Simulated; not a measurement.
# FeP (Pnma): equation of state

An exercise on one series of results from a longer session: the logs are not shown, and one member is left open.

Computed with an electronic-structure code (DFT PBE, scalar-relativistic, plane waves, PAW, unless a step's input says otherwise).

Spin polarisation is switched off on purpose; where the compound carries moments, volume, stiffness and gap are then not the real material's.

**The starting structure**

It takes space group Pnma (No. 62, orthorhombic). The conventional cell has a = 5.129 Å, b = 3.052 Å, c = 5.763 Å, α = 90.00°, β = 90.00°, γ = 90.00°. Around Fe (site symmetry m) lie 6 P at 2.23 to 2.33 Å. P (site symmetry m) is surrounded by 6 Fe at 2.23 to 2.33 Å.

Coordinates:

```cif
data_structure
_symmetry_space_group_name_H-M 'Pnma'
_symmetry_Int_Tables_number 62
_cell_length_a 5.1292
_cell_length_b 3.0522
_cell_length_c 5.7632
_cell_angle_alpha 90.000
_cell_angle_beta 90.000
_cell_angle_gamma 90.000
_cell_volume 90.22
loop_
_atom_site_label
_atom_site_type_symbol
_atom_site_symmetry_multiplicity
_atom_site_Wyckoff_symbol
_atom_site_fract_x
_atom_site_fract_y
_atom_site_fract_z
_atom_site_occupancy
Fe1 Fe 4 c 0.99902 0.75000 0.20293 1
P1 P 4 c 0.80956 0.75000 0.56711 1
```

This cell comes from an earlier session at PBE: 11.278 Å³/atom at -0.01 GPa, on a 8×12×6 mesh.

Volume factors to run: 0.980, 1.020, 0.960, 1.040.

Set-up of the first run:

input.yaml

```yaml
crystal:
  lattice:
    - [5.0948183903, 0.0, 0.0]
    - [0.0, 3.031678412, 0.0]
    - [0.0, 0.0, 5.7245056521]
  atoms:
    - { symbol: Fe, position: [0.9990154685, 0.75, 0.2029314154] }
    - { symbol: Fe, position: [0.0009845315, 0.25, 0.7970685846] }
    - { symbol: Fe, position: [0.5009845315, 0.25, 0.7029314154] }
    - { symbol: Fe, position: [0.4990154685, 0.75, 0.2970685846] }
    - { symbol: P, position: [0.8095637308, 0.75, 0.5671054045] }
    - { symbol: P, position: [0.1904362692, 0.25, 0.4328945955] }
    - { symbol: P, position: [0.6904362692, 0.25, 0.0671054045] }
    - { symbol: P, position: [0.3095637308, 0.75, 0.9328945955] }
basis:
  ecutwfc: 420
  ecutrho_ratio: 4
kpoints:
  mp_grid: { grid: [8, 12, 6] }
hamiltonian:
  xc: pbe
scf:
  occupations: { method: gaussian, width: 0.05 }
output:
  forces: true
  stress: true
  eigenvalues: true
relax:
  f_tol: 0.01
  max_steps: 40
  cell: { stress_tol: 0.1, fix: [volume] }
```

Launch:

```
dft run input.yaml --threads 2 --pin off --max-ram 5120MiB --backend cpu --events-out ev --progress --plain --runs-dir out
```

Among the steps run: At 0.980 of the relaxed volume; Volume × 1.020; At 0.960 of the relaxed volume; Scaling the volume by 1.040.

One table of the session follows, with a row left open; its other results are not shown here.

It belongs to the step «Energy and pressure against volume». 

| volume (Å³/atom) | energy (meV/atom) | pressure (GPa) |
| --- | --- | --- |
| 10.827 | 12.61 | 9.30 |
| 11.052 | 3.03 | 4.38 |
| 11.278 | 0.00 | -0.01 |
| 11.504 | ? | ? |
| 11.729 | 10.85 | -7.43 |

**Question.** Estimate the row for volume (Å³/atom) = 11.504.

Worked estimate for «energy (meV/atom)». A straight line through the neighbours (11.278, 0.00) and (11.729, 10.85) gives 0.00 + (10.85 − 0.00) × (11.504 − 11.278) / (11.729 − 11.278) = 5.44; a parabola fitted to 3 rows on both sides gives 2.62.

**Answer.** energy (meV/atom): 2.82; pressure (GPa): -3.92. In «energy (meV/atom)» the line misses by +2.62 and the parabola by -0.20.

Time and hardware: 5 of the runs behind this (inputs of 8 atoms) took 2.2 to 4.4 min of wall time each (median 3.3 min), on 2 threads of Intel Xeon at 2.5 GHz (Skylake/Cascade Lake). The hosts were shared with other jobs. The program was a development build.
